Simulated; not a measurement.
LaSb:

```xyz
2
Lattice="0.0000 3.2450 3.2450 3.2450 0.0000 3.2450 3.2450 3.2450 0.0000" Properties=species:S:1:pos:R:3 pbc="T T T"
La    0.0000    0.0000    0.0000
Sb    3.2450    3.2450    3.2450
```

```yaml
Program: an electronic-structure code
Task: relaxation of cell and atoms
Functional: r2SCAN
Potentials_or_basis: built-in PAW
Cutoff: "500 eV (not typed: the program's choice for these potentials)"
k_mesh: 7 × 7 × 7
Occupations: fermi-dirac, width 0.05 eV
Spin: no spin polarisation
```

At the start: volume 34.17 Å³/atom.

Task: Where does the relaxation end?

Result: It ends after 5 steps and the volume is 35.34 Å³/atom (+3.4 %); space group Fm-3m (No. 225, to 0.05 Å).

The path:
| step | energy change (eV) | largest force (eV/Å) | volume (Å³) |
| --- | --- | --- | --- |
| 1 | 0.0000 | 0.0000 | 68.34 |
| 2 | -0.0058 | 0.0000 | 72.51 |
| 3 | -0.0138 | 0.0000 | 70.78 |
| 4 | -0.0139 | 0.0000 | 70.68 |
| 5 | -0.0142 | 0.0000 | 70.68 |

Final structure:
```
La Sb
1.0
     0.00000    3.28159    3.28159
     3.28159    0.00000    3.28159
     3.28159    3.28159    0.00000
La Sb
1 1
Direct
  0.00000 0.00000 0.00000
  0.50000 0.50000 0.50000
```

Caveat: the magnetic or orbital state may not be the lowest; the plane-wave basis is chosen anew once the cell has moved, so the energies of steps on either side of that aren't comparable; the PAW data sets come from PBE, with cores solved anew for the run's functional, which leaves a small shift of forces and pressure.

The r2SCAN cell relaxation behind this (2 atoms in its input) took 13 s (wall time) on 2 threads of Arm Neoverse V1, with a peak memory of 0.56 GiB. The command was `dft run input.yaml --threads 2 --pin off --max-ram 5632MiB --backend cpu --events-out ev --progress --plain --runs-dir out`. The host was shared, and the program was a development build.
